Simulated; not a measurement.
Crystal: SnPt.

```
Pt Sn
1.0
     4.10140    0.00000    0.00000
    -2.05070    3.55192    0.00000
     0.00000    0.00000    5.44050
Pt Sn
2 2
Cartesian
  0.0000 0.0000 2.7203
  0.0000 0.0000 0.0000
  2.0507 1.1840 4.0804
  0.0000 2.3679 1.3601
```

Program: an electronic-structure code. Alike in all runs: task band structure; cell as given; cutoff (eV) 262; smearing fermi-dirac 0.05 eV; basis error allowed 0.002 eV/atom.

**Question.** Order these runs on this cell by their pressure, lowest first.
A. level PBEsol; potentials or basis all-electron LAPW, non-relativistic; spin off; k mesh 8 × 8 × 5
B. level r2SCAN; potentials or basis all-electron LAPW, scalar-relativistic; spin off; k mesh 8 × 8 × 5
C. level PBEsol; potentials or basis all-electron LAPW, relativistic spinors; spin SOC, no magnetisation; k mesh 6 × 6 × 4
D. level LDA; potentials or basis all-electron LAPW, scalar-relativistic; spin off; k mesh 8 × 8 × 5

**Answer.** D (-1.7 GPa), C (1.1 GPa), B (3.7 GPa), A (15.2 GPa).

Caveats: the k mesh is thin for a metal, which can move the energy by tens of meV per atom (some runs); relativity is left out, which matters for the heavier elements (some runs).

Not every run made on this cell is shown here.

Wall time of the runs with 4 atoms in the input: LDA band structure, 31 s; PBEsol band structure, 34 s; r2SCAN band structure, 35 s; PBEsol band structure with spin-orbit coupling, 6.1 min. They ran on 2 threads of Arm Neoverse V2. The times give a sense of scale, and aren't a controlled comparison. The hosts were shared, so the times are rough. The program was a development build.
